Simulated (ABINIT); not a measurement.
## TaN: single point with WC

The system is TaN.

```xyz
2
Lattice="0.0000 2.2113 2.2113 2.2113 0.0000 2.2113 2.2113 2.2113 0.0000" Properties=species:S:1:pos:R:3 pbc="T T T"
Ta    2.2113    2.2113    2.2113
N     0.0000    0.0000    0.0000
```

The cell comes from a database or a generator and needn't be the stable form of this composition.

```yaml
Program: ABINIT 10.8.3 (patched build)
Task: single point
Functional: WC
Potentials_or_basis: JTH PAW PBE v2.0
Cutoff: 844 eV
k_mesh: 10 × 10 × 10
Occupations: fermi-dirac, width 0.05 eV
Spin: no spin polarisation
Fine-grid_cutoff: 1442.2 eV
```

```json
{
  "Pressure": "-9.0 GPa",
  "Band gap on the k mesh": "none (metal or under the smearing width)",
  "Valence electrons inside the program's atomic spheres": "Ta 10.72; N 2.54"
}
```

Levels at points of the mesh, in eV from the Fermi level:
| k point | band 5 | band 6 | band 7 | band 8 | band 9 | band 10 | band 11 | band 12 | band 13 |
| --- | --- | --- | --- | --- | --- | --- | --- | --- | --- |
| (0.00, 0.00, 0.00) | -18.66 | -3.77 | -3.77 | -3.77 | -2.10 | -2.10 | -2.10 | 0.00 | 0.00 |
| (0.50, 0.00, 0.00) | -15.73 | -10.26 | -7.47 | -7.47 | 1.82 | 1.82 | 1.92 | 3.76 | 7.33 |
| (0.50, 0.50, 0.00) | -17.41 | -6.61 | -5.39 | -4.59 | -4.59 | 2.01 | 3.42 | 3.42 | 4.35 |

It took 32 s on 1 thread of Arm Neoverse V2, on a shared host, peak memory 0.12 GiB.

Caveat: the PAW data sets were made with another functional, which shifts forces and pressure a little. Spin-orbit coupling is left out, which matters for the levels of Ta.
